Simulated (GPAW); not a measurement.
A calculation with GPAW 26.7.0 of SnS2 (Berndtite-2T) (ASE script, structure typed inline):

run.py

```python
from ase import Atoms
from ase.dft.bandgap import bandgap
from ase.io import write
from ase.units import GPa
from gpaw import GPAW, PW

atoms = Atoms(['Sn', 'S', 'S'],
              cell=[[3.639, 0.0, 0.0],
                    [-1.8195, 3.1514664444, 0.0],
                    [0.0, 0.0, 5.868]],
              scaled_positions=[[0.0, 0.0, 0.0],
                                [0.6666666667, 0.3333333333, 0.75],
                                [0.3333333333, 0.6666666667, 0.25]],
              pbc=True)

calc = GPAW(mode=PW(500),
            xc='PBE',
            kpts={'size': (7, 7, 4), 'gamma': True},
            occupations={'name': 'fermi-dirac', 'width': 0.05},
            nbands=24,
            convergence={'density': 1e-05, 'energy': 1e-05},
            maxiter=80,
            txt='gpaw.txt')
atoms.calc = calc
energy = atoms.get_potential_energy()
forces = atoms.get_forces()
stress = atoms.get_stress()
calc.write('gs.gpw')
write('result.traj', atoms)
print(f'Energy: {energy:.6f} eV')
print('Forces (eV/A):')
print(forces.round(4))
print('Stress (GPa):', (stress / GPa).round(3))
print('Fermi level:', round(calc.get_fermi_level(), 4), 'eV')
print(f'Gap: {bandgap(calc)[0]:.4f} eV, direct: {bandgap(calc, direct=True)[0]:.4f} eV')
```

Potentials or basis: GPAW PAW data sets (gpaw-data 1.2.1), pw.

Launch:

```console
$ OMP_NUM_THREADS=1 python run.py
```

Q: Write the same calculation in another form: ASE script, structure from a CIF.

A: As run:

File run.py:

```python
from ase.dft.bandgap import bandgap
from ase.io import read, write
from ase.units import GPa
from gpaw import GPAW, PW

atoms = read('SnS2.cif')

calc = GPAW(mode=PW(500),
            xc='PBE',
            kpts={'size': (7, 7, 4), 'gamma': True},
            occupations={'name': 'fermi-dirac', 'width': 0.05},
            nbands=24,
            convergence={'density': 1e-05, 'energy': 1e-05},
            maxiter=80,
            txt='gpaw.txt')
atoms.calc = calc
energy = atoms.get_potential_energy()
forces = atoms.get_forces()
stress = atoms.get_stress()
calc.write('gs.gpw')
write('result.traj', atoms)
print(f'Energy: {energy:.6f} eV')
print('Forces (eV/A):')
print(forces.round(4))
print('Stress (GPa):', (stress / GPa).round(3))
print('Fermi level:', round(calc.get_fermi_level(), 4), 'eV')
print(f'Gap: {bandgap(calc)[0]:.4f} eV, direct: {bandgap(calc, direct=True)[0]:.4f} eV')
```

Contents of SnS2.cif:

```cif
data_SnS2
_cell_length_a 3.63900000
_cell_length_b 3.63900000
_cell_length_c 5.86800000
_cell_angle_alpha 90.00000000
_cell_angle_beta 90.00000000
_cell_angle_gamma 120.00000000
_space_group_name_H-M_alt 'P-3m1'
_space_group_name_Hall '-P 3 2"'
_space_group_IT_number 164
loop_
_space_group_symop_operation_xyz
'x,y,z'
'-x,-y,-z'
'-y,x-y,z'
'y,-x+y,-z'
'-x+y,-x,z'
'x-y,x,-z'
'y,x,-z'
'-y,-x,z'
'x-y,-y,-z'
'-x+y,y,z'
'-x,-x+y,-z'
'x,x-y,z'
loop_
_atom_site_label
_atom_site_type_symbol
_atom_site_symmetry_multiplicity
_atom_site_Wyckoff_symbol
_atom_site_fract_x
_atom_site_fract_y
_atom_site_fract_z
_atom_site_occupancy
Sn1 Sn 1 a 0.0000000000 0.0000000000 0.0000000000 1
S1 S 2 d 0.6666666667 0.3333333333 0.7500000000 1
```

Potentials or basis: GPAW PAW data sets (gpaw-data 1.2.1), pw.

Run with:

```bash
$ OMP_NUM_THREADS=1 python run.py
```

Both were run:

|  | ASE script, structure typed inline | ASE script, structure from a CIF |
| --- | --- | --- |
| Pressure | 3.7 GPa | 3.7 GPa |
| Largest force | 0.216 eV/Å | 0.216 eV/Å |
| Band gap on the k mesh | 1.47 eV, indirect (least direct gap 1.94 eV) | 1.47 eV, indirect (least direct gap 1.94 eV) |

Keys that steer only the numerical path or the files written may differ.

Caveat: the cutoff is short for stress and forces, so pressures can be off by a GPa or more; spin-orbit coupling is left out, which moves the levels of the heavy elements; an odd mesh through Γ misses points on the zone boundary, where band edges often lie; this functional lacks dispersion, which binds the layers, so the pressure and a relaxed spacing across them are unreliable.

Time and hardware: two timed runs behind this (PBE single point; inputs of 3 atoms) took 18 s of wall time each, on one thread of Arm Neoverse V1. The hosts were shared with other jobs.
